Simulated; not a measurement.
## Two inputs for LiBi₂P₃O₁₁

Cell: a Materials Project structure (computed, not necessarily an observed phase).

Space group C2 (No. 5); a = 12.6175, b = 9.4809, c = 9.6348 Å, β = 118.92°.

| site | Wyckoff | site symmetry | x | y | z |
| --- | --- | --- | --- | --- | --- |
| Li | 4c | 1 | 0.2523 | 0.7662 | 0.2687 |
| Bi3 | 4c | 1 | 0.3883 | 0.2680 | 0.1945 |
| Bi4 | 4c | 1 | 0.3879 | 0.7327 | 0.6968 |
| P7 | 4c | 1 | 0.3853 | 0.9387 | 0.0187 |
| P8 | 2a | 2 | 0.5000 | 0.4491 | 0.0000 |
| P9 | 4c | 1 | 0.3841 | 0.0611 | 0.5147 |
| P11 | 2b | 2 | 0.5000 | 0.5523 | 0.5000 |
| O13 | 4c | 1 | 0.0419 | 0.0370 | 0.1508 |
| O14 | 4c | 1 | 0.0431 | 0.9646 | 0.6506 |
| O15 | 4c | 1 | 0.3170 | 0.0707 | 0.0165 |
| O16 | 4c | 1 | 0.3125 | 0.8437 | 0.8713 |
| O17 | 4c | 1 | 0.4286 | 0.8515 | 0.1716 |
| O18 | 4c | 1 | 0.3898 | 0.3504 | 0.9700 |
| O19 | 4c | 1 | 0.3139 | 0.9267 | 0.5043 |
| O20 | 2a | 2 | 0.5000 | 0.9915 | 0.0000 |
| O21 | 4c | 1 | 0.3138 | 0.1572 | 0.3679 |
| O22 | 4c | 1 | 0.4247 | 0.1455 | 0.6682 |
| O23 | 4c | 1 | 0.3909 | 0.6521 | 0.4738 |
| O27 | 2b | 2 | 0.5000 | 0.0077 | 0.5000 |

One atom of each set is listed; the run and its k-mesh use a cell of 34 atoms with edges of 7.89, 7.89, 9.63 Å.

Reference run. Computed with an electronic-structure code: DFT, PBE, plane waves and PAW, scalar-relativistic, 420 eV cutoff, Γ-centred 3×3×3 k-points, Fermi–Dirac smearing 0.02 eV.

Task: The input is changed as follows: `kpoints.mp_grid.grid`: [3, 3, 3] → [1, 1, 1]; `scf.max_iter`: not typed → 50. What happens to V_zz (10²¹ V/m²) and η?

Result: 

```tsv
site	V_zz reference	η reference	V_zz changed	η changed
Bi3	13.33	0.88	13.95	0.58
Bi4	12.66	0.79	13.16	0.54
P7	5.61	0.44	5.62	0.45
P8	1.12	0.85	-1.03	0.93
P9	5.53	0.38	5.53	0.40
P11	1.55	0.91	-1.47	0.93
O16	8.16	0.96	8.10	0.97
O18	8.43	0.95	8.31	0.96
O20	14.38	0.26	14.24	0.29
O22	8.92	0.61	8.97	0.61
O23	8.62	0.90	8.49	0.91
O27	14.20	0.26	14.07	0.29
```

The largest change of V_zz along a kept axis is on Bi3, from 13.33 to 13.95. In per cent, |V_zz| changes by +4 to +5 on Bi, 0 on P, -2 to +1 on O (all sites that start above 0.5, bar those whose gradient vanishes or changes sign or whose main axis turns by over 40°). Where |V_zz| stays above 0.1 and the axes keep their order, η moves most on Bi3, from 0.88 to 0.58. On P11, P8 the largest principal value lies along another axis in the second run, so the two V_zz can't be compared directly. The table leaves out 7 of the 19 sites, with |V_zz| up to 10.82; their tensors move by 0.21 at most along any direction. The statements above cover all sites. SCF iterations: 9 and 9. The changed input holds the Γ point alone as its k-mesh, so its numbers aren't properties of the crystal.

On the reference run: Spin–orbit coupling is left out, which by the program's warning shifts gradients at and beside heavy atoms such as Bi by some per cent, and by up to a factor of two. With these PAW files V_zz is typically within 2 to 3 % of all-electron values, but misses above 10 % occur on Li.

Of two timed runs behind this (inputs of 34 atoms), the shorter took 8.7 s of wall time and the longer 72 s, on one thread of Intel Xeon 6975P-C (Granite Rapids). Launch command: `dft run input.yaml --threads 1 --pin off --max-ram 2560MiB --backend cpu --events-out ev --progress --plain --runs-dir out`. The hosts were shared, and the program was a development build.
